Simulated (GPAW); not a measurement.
Crystal: NiO.

```xyz
2
Lattice="0.0000 2.0859 2.0859 2.0859 0.0000 2.0859 2.0859 2.0859 0.0000" Properties=species:S:1:pos:R:3 pbc="T T T"
Ni    0.0000    0.0000    0.0000
O     2.0859    2.0859    2.0859
```

| Property | Result |
| --- | --- |
| Program | GPAW 26.7.0 |
| Task | relaxation of cell and atoms |
| Functional | PBEsol |
| Potentials or basis | PAW data sets generated in the run's folder for this functional |
| Cutoff | 800 eV |
| Basis | pw |
| k mesh | 9 × 9 × 9 |
| Occupations | fermi-dirac, width 0.05 eV |
| Spin | collinear spin, ferromagnetic start |
| Starting moments | [1.0, 0.0] μB |

At the start: pressure -4.5 GPa; volume 9.08 Å³/atom.

Q: How do energy, volume and symmetry change on relaxing?

A: Over 4 steps the energy falls by 3.5 meV/atom and the volume is 8.87 Å³/atom (-2.3 %); space group Fm-3m (No. 225, to 0.05 Å); moment 1.09 μB per cell.

The path:
```tsv
step	energy change (eV)	largest force (eV/Å)	pressure (GPa)	volume (Å³)
1	0.0000	0.0000	-4.49	18.15
2	-0.0028	0.0000	-3.65	18.05
3	-0.0067	0.0000	1.04	17.64
4	-0.0069	0.0000	-0.06	17.73
```

Final structure:
```
Ni O
1.0
     0.00000    2.06967    2.06967
     2.06967    0.00000    2.06967
     2.06967    2.06967    0.00000
Ni O
1 1
Direct
  0.00000 0.00000 0.00000
  0.50000 0.50000 0.50000
```

Caveat: each step starts from the last one's moments, so a moment once lost doesn't come back; the stock nickel data set gives pressures a few GPa off other programs; the real-space grid changes only in steps as the cell moves; a cell with one magnetic atom can't hold antiferromagnetic order, which such compounds often take.

The PBEsol cell relaxation behind this (2 atoms in its input) took 2.3 min of wall time on one thread of Arm Neoverse V1. The host was shared, so the time is rough.
